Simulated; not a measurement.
## CaCd (Pm-3m): elasticity against pressure

```
CELL_PARAMETERS angstrom
3.77041 0.00000 0.00000
0.00000 3.77041 0.00000
0.00000 0.00000 3.77041
ATOMIC_POSITIONS crystal
Ca 0.00000 0.00000 0.00000
Cd 0.50000 0.50000 0.50000
```

This is the zero-pressure cell. At each pressure cell and atoms are relaxed in this structure, and the constants are slopes of the stress at strains of ±0.005 with relaxed ions (the coefficients that govern stability under load). Level: PBEsol, PAW on the program's default frozen-core files (fitted under PBE), scalar-relativistic; k mesh 12×12×12, strains of ±0.005, Fermi-Dirac smearing of 0.080 eV, cutoff 420 eV. P is the pressure of the relaxed cell, less that of this one.

```csv
P (GPa),V/V₀,C11 (GPa),C12 (GPa),C44 (GPa)
0.00,1.0000,46.9,30.1,32.9
0.99,?,?,?,?
2.00,0.9511,56.6,38.1,38.2
3.96,0.9132,65.8,45.5,42.8
6.98,0.8669,79.4,56.5,49.4
9.94,0.8308,92.3,66.9,55.4
14.96,0.7827,113.1,83.9,64.4
```

Question: Does the bulk modulus from the constants agree with the pressure-volume curve?

Answer: A third-order Birch-Murnaghan fit to the volumes shown (F against f, f = [(V₀/V)^(2/3) − 1]/2) gives B₀ = 35.8 GPa and B′ = 4.3. Its −V dP/dV stands beside (C11 + 2C12)/3:

```csv
P (GPa),from P(V),from the constants
0.00,35.8,35.7
2.00,44.2,44.3
3.96,52.2,52.3
6.98,64.1,64.2
9.94,75.4,75.3
14.96,94.1,93.7
```

Question: What are the pressure derivatives at zero pressure?

Answer: Slopes at V₀ of quadratic fits in −ln(V/V₀) through the first four rows shown, divided by B₀: dC11/dP = 4.9, dC12/dP = 4.0, dC44/dP = 2.7. The mean slopes up to 4.0 GPa are 4.8, 3.9, 2.5; curvature and scatter of the constants part the two. The combination (dC11/dP + 2 dC12/dP)/3 = 4.3 stands against B′.

Question: Fill the row at 0.99 GPa.

Answer: Cubic fits in −ln(V/V₀) through all rows shown give C11 = 51.8, C12 = 34.1, C44 = 35.6 GPa. Computed: V/V₀ = 0.9741, C11 (GPa) = 51.8, C12 (GPa) = 34.1, C44 (GPa) = 35.6.

Question: Does a shear stiffness soften?

Answer: C44 goes from 32.9 to 64.4 GPa; (C11 − C12)/2 goes from 8.4 to 14.6 GPa. Neither ends more than 3 % under its start, and the lattice stays mechanically stable over this range.

Limits of these numbers: the structure is a database entry and needn't be the stable phase; no other phase was computed; many crystals of this kind change structure within this range, and rows or crossings beyond such a change describe a metastable lattice; frozen-core PAW files fitted under PBE, their cores solved anew for the functional of the run; responses of metals move with mesh and smearing; phonons weren't checked at these pressures.

Wall time of the runs with 2 atoms in the input: PBEsol relaxation (7 runs), 7 to 10 s each; PBEsol elastic-constant run (7 runs), 19 to 26 s each. They ran on one thread of AMD EPYC 7R13 (Zen 3) or Intel Xeon 6975P-C (Granite Rapids). Launch command of the longest: `dft run input.yaml --threads 1 --pin off --max-ram 3072MiB --backend cpu --events-out ev --progress --plain --runs-dir out`. This isn't a like-for-like benchmark. The hosts were shared with other jobs. The program was a development build.
